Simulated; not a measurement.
# LaRuSi: the cost of one run

All numbers below are computed with an electronic-structure code (DFT PBE, scalar-relativistic, plane waves, PAW).

1 further run of the same task is left out (set aside as unsound or not needed).

## 1. The system as given

The cell holds 25 atoms (La8NRu8Si8): a = 8.507 Å, b = 8.507 Å, c = 9.364 Å, α = 117.02°, β = 117.02°, γ = 90.00°.

As a file:

```
CELL_PARAMETERS angstrom
0.00000 8.50711 0.00000
-8.50711 0.00000 0.00000
4.25355 -4.25355 7.17643
ATOMIC_POSITIONS crystal
La 0.33607 0.59348 0.69332
La 0.84210 0.59210 0.68420
La 0.34194 0.08197 0.68095
La 0.84210 0.09210 0.68420
La 0.40447 0.14106 0.31457
La 0.89742 0.15616 0.30877
La 0.40790 0.65790 0.31580
La 0.90790 0.65790 0.31580
Si 0.08296 0.33296 0.16592
Si 0.58296 0.33296 0.16592
Si 0.08296 0.83296 0.16592
Si 0.58296 0.83296 0.16592
Si 0.66704 0.41704 0.83408
Si 0.16704 0.41704 0.83408
Si 0.66704 0.91704 0.83408
Si 0.16704 0.91704 0.83408
Ru 0.50000 0.00000 0.00000
Ru 0.00000 0.00000 0.00000
Ru 0.50000 0.50000 0.00000
Ru 0.00000 0.50000 0.00000
Ru 0.75000 0.75000 0.00000
Ru 0.25000 0.75000 0.00000
Ru 0.75000 0.25000 0.00000
Ru 0.25000 0.25000 0.00000
N 0.25946 0.25291 0.50674
```

The host was relaxed before at PBE: a = 4.254 Å, b = 4.254 Å, c = 7.176 Å, α = 90.00°, β = 90.00°, γ = 90.00° (conventional cell), 21.640 Å³/atom.

Places, in fractions of the supercell: N as an interstitial at (0.250, 0.250, 0.500). Its neighbours start displaced at random, with a spread of 0.05 Å in each coordinate.

## 2. The perfect crystal in the supercell of 24 atoms

input.yaml

```yaml
crystal:
  lattice:
    - [0.0, 8.5071056558, 0.0]
    - [-8.5071056558, 0.0, 0.0]
    - [4.2535528279, -4.2535528279, 7.1764339244]
  atoms:
    - { symbol: La, position: [0.3421022302, 0.5921022302, 0.6842044603] }
    - { symbol: La, position: [0.8421022302, 0.5921022302, 0.6842044603] }
    - { symbol: La, position: [0.3421022302, 0.0921022302, 0.6842044603] }
    - { symbol: La, position: [0.8421022302, 0.0921022302, 0.6842044603] }
    - { symbol: La, position: [0.4078977698, 0.1578977698, 0.3157955397] }
    - { symbol: La, position: [0.9078977698, 0.1578977698, 0.3157955397] }
    - { symbol: La, position: [0.4078977698, 0.6578977698, 0.3157955397] }
    - { symbol: La, position: [0.9078977698, 0.6578977698, 0.3157955397] }
    - { symbol: Si, position: [0.0829592188, 0.3329592188, 0.1659184375] }
    - { symbol: Si, position: [0.5829592188, 0.3329592188, 0.1659184375] }
    - { symbol: Si, position: [0.0829592188, 0.8329592188, 0.1659184375] }
    - { symbol: Si, position: [0.5829592188, 0.8329592188, 0.1659184375] }
    - { symbol: Si, position: [0.6670407812, 0.4170407812, 0.8340815625] }
    - { symbol: Si, position: [0.1670407812, 0.4170407812, 0.8340815625] }
    - { symbol: Si, position: [0.6670407812, 0.9170407812, 0.8340815625] }
    - { symbol: Si, position: [0.1670407812, 0.9170407812, 0.8340815625] }
    - { symbol: Ru, position: [0.5, 0.0, 0.0] }
    - { symbol: Ru, position: [0.0, 0.0, 0.0] }
    - { symbol: Ru, position: [0.5, 0.5, 0.0] }
    - { symbol: Ru, position: [0.0, 0.5, 0.0] }
    - { symbol: Ru, position: [0.75, 0.75, 0.0] }
    - { symbol: Ru, position: [0.25, 0.75, 0.0] }
    - { symbol: Ru, position: [0.75, 0.25, 0.0] }
    - { symbol: Ru, position: [0.25, 0.25, 0.0] }
basis:
  ecutwfc: 420
  xc_grid: 2
kpoints:
  mp_grid: { grid: [3, 3, 3], shift: [0.0, 0.0, 0.0] }
hamiltonian:
  xc: pbe
scf:
  occupations: { method: gaussian, width: 0.05 }
output:
  forces: true
  stress: true
  eigenvalues: true
```

The run is started by

```bash
$ dft run input.yaml --threads 8 --pin off --max-ram 14336MiB --backend cpu --events-out ev --progress --plain --runs-dir out
```

**Question.** How long does this run take on 8 threads of Arm Neoverse V1, shared host, and how much memory does it need?

About 4.4 s, with a peak of 2.6 GiB.
